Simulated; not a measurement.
Defect calculation, host ZnSe

Theory: DFT PBE, scalar-relativistic, plane waves, PAW. (420 eV cutoff, 2×2×2 k-mesh, shifted by half a step, Gaussian smearing of 0.01 eV, collinear spin in charge +1, -1 alone)

Host crystal, relaxed:

```cif
data_structure
_symmetry_space_group_name_H-M 'P 1'
_symmetry_Int_Tables_number 1
_cell_length_a 4.0530
_cell_length_b 4.0530
_cell_length_c 4.0530
_cell_angle_alpha 60.000
_cell_angle_beta 60.000
_cell_angle_gamma 60.000
_cell_volume 47.08
loop_
_atom_site_label
_atom_site_type_symbol
_atom_site_fract_x
_atom_site_fract_y
_atom_site_fract_z
_atom_site_occupancy
Zn1 Zn 0.00000 0.00000 0.00000 1
Se1 Se 0.75000 0.75000 0.75000 1
```

Supercell of 32 atoms, rows in host cell vectors: -1 -1 3; 3 -1 -1; -1 3 -1. Atoms relax at the host's cell from a start displaced at random by 0.05 Å near the defect, so other minima may exist. The cell is small, so energies carry finite-size errors of tenths of an eV. The host's Kohn–Sham gap is 1.15 eV. Atoms are taken from and returned to the elements' standard states. Charged cells are corrected for image charges with the computed static dielectric tensor (mean 10.8) and aligned with the host's potential at far atoms (alignment terms reach 0.28 eV; the program doubts the alignment in some charges, where it is up to 0.28 eV). No band-filling term is added, and the Fermi level counts from the host's valence band top.

The defect is a foreign atom on a Zn site at (0.000, 0.000, 0.000) of the host cell.

```json
{"charge": "+1", "E_f at the valence band top (eV)": "0.76", "over the neutral state (eV)": "0.47", "moment (μB)": "1.00", "largest move (Å)": "0.15", "atoms near the site": "4 Se at 2.64 Å"}
{"charge": "0", "E_f at the valence band top (eV)": "0.29", "over the neutral state (eV)": "0.00", "moment (μB)": "0.00", "largest move (Å)": "0.15", "atoms near the site": "4 Se at 2.63 Å"}
{"charge": "-1", "E_f at the valence band top (eV)": "3.03", "over the neutral state (eV)": "2.73", "moment (μB)": "0.49", "largest move (Å)": "0.15", "atoms near the site": "4 Se at 2.63 Å"}
```

Among the charges computed the stable one is 0 at the valence band top and stays so across the gap. In charge +1, -1 the extra carrier would gain by moving to a band edge of the host, so it isn't bound in the gap. In charge +1, -1 the cell has partly filled bands: a level of the defect may be part filled, the carrier may sit in the host's bands, or levels may cross between the k points, so transitions that involve it are doubtful. Fractional moments come from partly filled bands of the small cell.

(1) Which element is it? Judge by the nearest distance in charge 0 and covalent radii.
A. Hf
B. Na
C. Cd
D. Br
E. Ca

## Answers

(1) C. The nearest neighbour is Se at 2.63 Å, and the summed covalent radii with Se are 2.40 Å for Br, 2.96 Å for Ca, 2.64 Å for Cd, 2.95 Å for Hf, 2.86 Å for Na, so Cd fits best. Bonds can miss such sums by a tenth of an ångström or more.

Run times: 7 of the runs behind this (inputs of 2 to 32 atoms) needed 9.8 s to 7.3 min of wall time each (median 12 s), on 1 to 4 threads of Arm Neoverse V2 or Intel Xeon Platinum 8488C (Sapphire Rapids), where recorded. For example: PBE single point, 12 s on 4 threads; PBE relaxation (3 runs), 3 to 7.3 min each on 4 threads. Launch command of the longest: `dft run input.yaml --threads 4 --pin off --max-ram 10240MiB --backend cpu --events-out ev --progress --plain --runs-dir out`. Each time covers all that its run computed. Some machines were shared with other jobs. The program was a development build.
